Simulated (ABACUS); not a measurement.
WN2 under changes of volume

One of the cells (9.578 Å³/atom); the others are scaled copies at fixed shape and fractional positions:

```
W N
1.0
     2.91641    0.00000    0.00000
    -1.45821    2.52569    0.00000
     0.00000    0.00000    3.90111
W N
1 2
Direct
  0.66667 0.33333 0.50000
  0.00000 0.00000 0.18175
  0.00000 0.00000 0.81825
```

The cell comes from a database or a generator and needn't be the stable form of this composition.

- Program: ABACUS 3.10.1
- Functional: PBE
- Potentials or basis: PseudoDojo NC SR 0.4.1 PBE standard
- Cutoff: 1143 eV
- Density cutoff: 4572 eV
- Basis: plane waves
- k mesh: 10 × 10 × 7
- Occupations: fermi-dirac, width 0.05 eV
- Spin: no spin polarisation

```tsv
volume (Å³/atom)	energy over the lowest point (meV/atom)	pressure (GPa)	gap on the mesh (eV)	largest force (eV/Å)
9.004	?	?	?	?
9.195	28.62	20.6	1.70	0.130
9.387	9.34	11.7	1.66	0.038
9.578	0.14	3.7	1.58	0.047
9.770	0.00	-3.4	1.51	0.126
9.962	8.00	-9.9	1.44	0.198
10.153	23.30	-15.7	1.37	0.265
```

Question: What does the run at 9.004 Å³/atom give?

Answer: Energy over the lowest point 59.13 meV/atom; pressure 30.5 GPa; gap on the mesh 1.73 eV; largest force 0.230 eV/Å.

Worked out: A Birch-Murnaghan fit of order 3 (a polynomial in V^(-2/3)) to the other rows has its minimum at 9.68 Å³/atom with B0 = V·E''(V) = 362 GPa and B' = 4.3 at fixed shape and positions, which overstates the stiffness. It gives 58.93 meV/atom at 9.004 Å³/atom, against the run's 59.13, and -dE/dV = 30.4 GPa, against 30.5. A parabola through the other rows of the gap, of slope -2.46 eV per unit of ln V there, extrapolates to 1.76 eV, against the run's 1.73.

Energies are extrapolated to zero smearing.

Caveats: spin-orbit coupling is left out, which moves the levels of the heavy elements; an odd mesh through Γ misses points on the zone boundary, where band edges often lie.

Timing: 6 timed runs behind this (PBE equation of state; inputs of 3 atoms) took 4.8 to 9.8 s of wall time each (median 7.3 s), on 4 MPI ranks of Intel Xeon Platinum 8488C (Sapphire Rapids). Launch command: `OMP_NUM_THREADS=1 mpirun -np 4 abacus > log`. The hosts were shared with other jobs.
